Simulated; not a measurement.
Bulk crystal (TaRu) after relaxation:

Space group P4/mmm (No. 123). a = 3.056 Å, b = 3.056 Å, c = 3.423 Å, α = 90.00°, β = 90.00°, γ = 90.00°
```
atom  site  symmetry       x       y       z
  Ta    1d     4/mmm  0.5000  0.5000  0.5000
  Ru    1a     4/mmm  0.0000  0.0000  0.0000
```

Miller indices refer to the conventional cell of P4/mmm (No. 123), a = 3.056 Å, b = 3.056 Å, c = 3.423 Å, α = 90.00°, β = 90.00°, γ = 90.00°.

Consider the (101) slab of 5 planes, 9.1 Å thick with 15 Å of vacuum as cut; outer planes TaRu (top) and TaRu (bottom), all atoms relaxed.

Level of theory: DFT PBE, scalar-relativistic, plane waves, PAW. Cutoff 420 eV; k points 11×8×1 on the computed 10-atom cell (Γ-centred); Gaussian smearing, width 0.10 eV; no spin polarisation. A dipole correction removes the field between periodic images along c.

(1) Predict the surface energy (mean of both faces).

(2) Predict the work function.

(3) The top two planes lie 2.280 Å apart in the bulk. How does relaxation change this?

Slabs this thin can still miss converged surface energies by a few hundredths of a J/m² and work functions by about a tenth of an eV.

Spin-orbit coupling is left out, which matters for the bands of heavy elements.

## Answers

(1) 2.01 J/m².

(2) 4.47 eV.

(3) The spacing becomes 2.164 Å (-5.1 %), and the top plane rumples by 0.205 Å.

γ = (E_slab − N·E_bulk)/2A = 3.517 eV / (2 × 14.02 Å²) = 125.4 meV/Å² = 2.01 J/m², with N = 10 atoms. The cut crosses 4 bonds a cell (neighbours within 10 % of the shortest distances), so each costs 0.88 eV on this count. The top two spacings change in opposite senses (-5.1 and +1.4 %). The top plane, flat in the bulk, buckles with Ta 0.21 Å above Ru.

The top spacing contracts by 5.1 % while the next expands slightly, the usual response of a transition-metal surface: atoms that have lost neighbours strengthen their remaining back bonds, and d-electron bonding pulls the outer plane inward. The buckling, with Ta 0.21 Å above Ru, fits the larger size of Ta. Because Ta is also the more electropositive partner, its outward position probably adds a surface dipole with the positive end towards the vacuum, which would help keep the work function at a moderate 4.47 eV. Without a charge analysis or an unrelaxed reference, that contribution remains an inference.

The 0.88 eV per cut bond is an effective cleavage cost, not the strength of an isolated Ta–Ru bond. It includes the energy recovered by relaxation and assigns to the unlike pairs the Ta–Ta and Ru–Ru interactions across the cut, the shortest of which, at 3.056 Å, fall just outside the count. With only one orientation computed, the surface energy doesn't establish whether (101) is the preferred facet.

Wall times, where recorded: PBE cell relaxation (2 atoms), 11 s; PBE single point (2 runs, 2 to 10 atoms), 2.2 to 24 s each; PBE relaxation (10 atoms), 2.3 min. They ran on 4 threads of AMD EPYC 7B13 (Zen 3). Launch command: `dft run input.yaml --threads 4 --pin off --max-ram 9216MiB --backend cpu --events-out ev --progress --plain --runs-dir out`. The times give a sense of scale, and aren't a controlled comparison. The hosts were shared, and the program was a development build.
